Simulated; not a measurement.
**Fm-3m: 4 crystals compared**

All 4 crystals share space group Fm-3m (No. 225) and the same kinds of sites, 2 atoms in the primitive cell. They are database entries and needn't be the stable phases. The set is a selection: crystals with an unstable lattice, a very soft shear in a metal or doubtful stress slopes were left out. Cells are relaxed by PAW under the functional.

Quantity: elastic moduli (Hill averages, relaxed ions; θ_D from sound speeds over directions). Level: r²SCAN, all-electron LAPW, scalar-relativistic.

| crystal | cell (conventional) | k mesh | smearing (eV) |
| --- | --- | --- | --- |
| CaO | a = 4.795 Å | 10×10×10 | none |
| SrO | a = 5.161 Å | 8×8×8 | none |
| BaO | a = 5.544 Å | 8×8×8 | none |
| LaP | a = 6.071 Å | 14×14×14 | 0.10 |

Task: Rank them by θ_D, lowest first.
A. CaO
B. LaP
C. BaO
D. SrO

Result: C (299 K), B (330 K), D (442 K), A (676 K).

All values:

| crystal | B (GPa) | G (GPa) | C11 (GPa) | C44 (GPa) | ν | θ_D (K) |
| --- | --- | --- | --- | --- | --- | --- |
| CaO | 117 | 81.8 | 231 | 79.4 | 0.216 | 676 |
| SrO | 93.3 | 59.9 | 183 | 55.6 | 0.236 | 442 |
| BaO | 75.8 | 37.3 | 131 | 34.6 | 0.289 | 299 |
| LaP | 75.9 | 47.4 | 168 | 36.8 | 0.241 | 330 |

Keep in mind: the gap is closed or tiny at this level, so small that the run used smearing; responses move with mesh and smearing (LaP).

Timing: 4 timed runs behind this (r2SCAN elastic-constant; inputs of 2 atoms) needed 44 s to 3.2 min of wall time each, on one thread of various Arm Neoverse and Intel Xeon processors. Launch command of the longest: `dft run input.yaml --threads 1 --pin off --max-ram 2560MiB --backend cpu --events-out ev --progress --plain --runs-dir out`. The hosts were shared, so the times are rough. The program was a development build.
